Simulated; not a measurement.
# A series in volume scale on InTe

Periodic Kohn-Sham DFT of a crystal at fixed atoms, scaled to volume_scale times the given cell; pressure positive in compression, energy less spherical unpolarised free atoms, largest_vzz the field gradient of largest size among the nuclei. The results are calculated, by an electronic-structure code.

The cell before it is scaled or strained (space group Fm-3m, No. 225):
```
CELL_PARAMETERS angstrom
0.00000 2.88500 2.88500
2.88500 0.00000 2.88500
2.88500 2.88500 0.00000
ATOMIC_POSITIONS crystal
In 0.00000 0.00000 0.00000
Te 0.50000 0.50000 0.50000
```

Settings of every row: method frozen-core PAW; functional PBE; relativity scalar; k mesh 12x12x12; filling fermi-dirac; smearing width 0.03 eV; wave cutoff 420 eV; paw set soft_2.

Atom start moment: 0 on all atoms.

Limits: all rows lie far from zero pressure; no spin-orbit coupling on heavy atoms.

| row | volume scale | V (Å³/atom) | pressure (GPa) |
| --- | --- | --- | --- |
| 1 | 0.9405 | 22.584 | 27.937 |
| 2 | 0.98 | 23.532 | 21.961 |
| 3 | 1 | 24.013 | ? |
| 4 | 1.02 | 24.493 | 17.07 |
| 5 | 1.06 | 25.453 | 12.981 |

Question: what pressure should row 3 give?

Worked fit of pressure. Take u = (V_r/V)^(2/3) − 1 with V_r = 24.012 Å³ an atom, which is twice the finite (Eulerian) strain; such expansions in the strain, on which the Birch-Murnaghan equation of state is built, carry the rest volume and the bulk modulus. The shown rows have u = 0.04172, 0.01355, -0.01314, -0.03811. Least squares give pressure = 19.3951 + 185.431 × u + 457.38 × u² GPa; a straight line predicts inner rows, each left out in turn, worse (root mean square 0.47 against 0.07 GPa). The rows lie off it by 0.010, -0.031, 0.032, -0.012 (root mean square 0.024 GPa). The withheld row has u = -3e-05, so the fit gives 19.3951 + 185.431 × (-3e-05) + 457.38 × (-3e-05)² = 19.390 GPa.

The calculation gave 19.386 GPa. The fit lies 0.004 GPa (0.027 % of the column's range) above it; its largest miss of a shown row is 0.032 GPa.

Timing: 5 timed runs behind this (inputs of 2 atoms) took 4.7 to 16 s of wall time each (median 4.8 s), on one thread (processor not recorded). The program was a development build.
